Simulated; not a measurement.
The system is EuFe2As2.

```
Eu As Fe
1.0
    -1.95310    1.95310    6.06235
     1.95310   -1.95310    6.06235
     1.95310    1.95310   -6.06235
Eu As Fe
1 2 2
Direct
  0.00000 0.00000 0.00000
  0.63750 0.63750 0.00000
  0.36250 0.36250 0.00000
  0.75000 0.25000 0.50000
  0.25000 0.75000 0.50000
```

Base run:

```yaml
Program: an electronic-structure code
Functional: r2SCAN
Potentials_or_basis: built-in PAW
Cutoff: 500 eV
Density_cutoff: 2000 eV
k_mesh: 7 × 7 × 7
Occupations: fermi-dirac, width 0.05 eV
Spin: non-collinear spin, ferromagnetic start, spin-orbit coupling
Starting_moments: "[[0.0, 0.0, 7.0], [0.0, 0.0, 0.0], [0.0, 0.0, 0.0], [0.0, 0.0, 3.0], [0.0, 0.0, 3.0]] μB"
```

Its results: band gap on the k mesh none (metal or under the smearing width); pressure 1.4 GPa; net moment 12.31 μB per cell; largest force 1.238 eV/Å.

The run is repeated on the same cell with these changes: functional from r2SCAN to LDA; cutoff from 500 eV to 420 eV; density cutoff from 2000 eV to 1680 eV. What comes out?

Band gap on the k mesh none (metal or under the smearing width); pressure -14.5 GPa; net moment 7.91 μB per cell; largest force 1.359 eV/Å.

Caveats: without U or exact exchange the f levels are misplaced, which can close gaps and shift moments and volumes; only a ferromagnetic start was run, and an antiferromagnetic order may lie lower in energy; the PAW data sets come from PBE, with cores solved anew for the run's functional, which leaves a small shift of forces and pressure; forces of over 1 eV/Å show positions far from the minimum, so gaps and moduli don't describe the material at rest; the magnetic or orbital state may not be the lowest (some runs).

Not every run made on this cell is shown here.

Wall times with 5 atoms in the input: r2SCAN band structure with spin-orbit coupling, 3.3 min on 2 threads of AMD EPYC 9R45 (Zen 5); LDA band structure with spin-orbit coupling, 4.8 min on 2 threads of Intel Xeon Platinum 8259CL (Skylake/Cascade Lake). Launch command: `dft run input.yaml --threads 2 --pin off --max-ram 5632MiB --backend cpu --events-out ev --progress --plain --runs-dir out`. Each time covers all that its run computed. The hosts were shared with other jobs. The program was a development build.
